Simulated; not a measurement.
The system is MnIr.

```
CELL_PARAMETERS angstrom
2.72590 0.00000 0.00000
0.00000 2.72590 0.00000
0.00000 0.00000 3.64300
ATOMIC_POSITIONS crystal
Ir 0.00000 0.00000 0.00000
Mn 0.50000 0.50000 0.50000
```

Base run:

```yaml
Program: an electronic-structure code
Functional: PBE
Potentials_or_basis: built-in PAW
Cutoff: "420 eV (not typed: the program's choice for these potentials)"
k_mesh: 10 × 10 × 7
Occupations: fermi-dirac, width 0.05 eV
Spin: no spin polarisation
```

Its results: band gap on the k mesh none (metal or under the smearing width); pressure -17.1 GPa.

The run is repeated on the same cell with these changes: spin from no spin polarisation to collinear spin, ferrimagnetic start. What comes out?

Band gap on the k mesh none (metal or under the smearing width); pressure -10.3 GPa; net moment -1.59 μB per cell; site moments Ir +0.13; Mn -1.73 μB.

Cost: of two timed runs behind this (PBE single point; inputs of 2 atoms), the shorter took 1.1 s of wall time and the longer 5 s, on 2 threads of Arm Neoverse V2. The hosts were shared with other jobs. The program was a development build.
